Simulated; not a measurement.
A run of the program is set up as follows.

File input.yaml:

```yaml
crystal:
  lattice:
    - [0.0, 2.625, 2.625]
    - [2.625, 0.0, 2.625]
    - [2.625, 2.625, 0.0]
  atoms:
    - { symbol: Zr, position: [0.0, 0.0, 0.0] }
    - { symbol: S, position: [0.5, 0.5, 0.5] }
kpoints:
  mp_grid: { grid: [9, 9, 9] }
scf:
  occupations: { method: gaussian, width: 0.015 }
hamiltonian:
  xc: pbe
  pseudopotentials: { kind: all_electron, lapw: { basis_error: 0.001 } }
output:
  forces: true
  stress: true
  eigenvalues: true
```

Potentials or basis: all-electron LAPW, scalar-relativistic.

Command:

```sh
$ dft run input.yaml --threads 1 --pin off --max-ram 3072MiB --backend cpu --events-out ev --progress --plain --runs-dir out
```

(1) Predict the pressure.

(2) Estimate the band gap on the k mesh.

Results:

(1) -1.7 GPa.

(2) none (metal or under the smearing width).

The PBE single point behind this (2 atoms in its input) took 4.9 s of wall time on one thread of Arm Neoverse V2, with a peak memory of 0.27 GiB. The host was shared, so the time is rough. The program was a development build.
